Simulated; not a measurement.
Crystal: Ga.

```
Ga
1.0
     1.38300   -4.02650    0.00000
     1.38300    4.02650    0.00000
    -0.11745    0.00000    3.32993
Ga
2
Direct
  0.13100 0.86900 0.75000
  0.86900 0.13100 0.25000
```

This isn't the form of Ga at room conditions, which is orthorhombic.

| Item | Value |
| --- | --- |
| Program | unnamed code |
| Task | relaxation of cell and atoms |
| Functional | BLYP |
| Potentials or basis | built-in PAW |
| Cutoff | 420 eV (not typed: the program's choice for these potentials) |
| k mesh | 10 × 10 × 8 |
| Occupations | fermi-dirac, width 0.05 eV |
| Spin | no spin polarisation |

At the start: volume 18.54 Å³/atom.

Question: How do energy, volume and symmetry change on relaxing?

Answer: It ends after 15 steps and the volume is 21.77 Å³/atom (+17.4 %); space group Cmcm (No. 63, to 0.05 Å).

The path:
```csv
step,energy change (eV),largest force (eV/Å),volume (Å³)
1,0.0000,0.1613,37.09
2,-0.1137,0.0909,41.74
3,-0.1238,0.0270,43.05
4,-0.1264,0.0368,43.69
5,-0.1281,0.0084,43.57
6,-0.1285,0.0168,43.61
7,-0.1294,0.0137,43.39
8,-0.1299,0.0004,43.42
9,-0.1299,0.0005,43.36
10,-0.1330,0.0006,43.36
11,-0.1330,0.0243,43.67
12,-0.1332,0.0193,43.56
13,-0.1333,0.0016,43.57
14,-0.1334,0.0003,43.54
15,-0.1334,0.0003,43.54
```

Final structure:
```yaml
crystal:
  lattice:
    - [1.53034, -4.21463, 0.02886]
    - [1.53034, 4.21463, 0.02886]
    - [-0.06048, 0.00000, 3.37429]
  atoms:
    - { symbol: Ga, position: [0.13608, 0.86392, 0.75000] }
    - { symbol: Ga, position: [0.86392, 0.13608, 0.25000] }
```

Caveat: the volume moved by over 15 %; the plane-wave basis is chosen anew once the cell has moved, so the energies of steps on either side of that aren't comparable; the PAW data sets come from PBE, with cores solved anew for the run's functional, which leaves a small shift of forces and pressure.

Timing: the BLYP cell relaxation behind this (2 atoms in its input) took 88 s on 2 threads of Arm Neoverse V1, with a peak memory of 0.45 GiB. Command: `dft run input.yaml --threads 2 --pin off --max-ram 5632MiB --backend cpu --events-out ev --progress --plain --runs-dir out`. The host was shared, and the program was a development build.
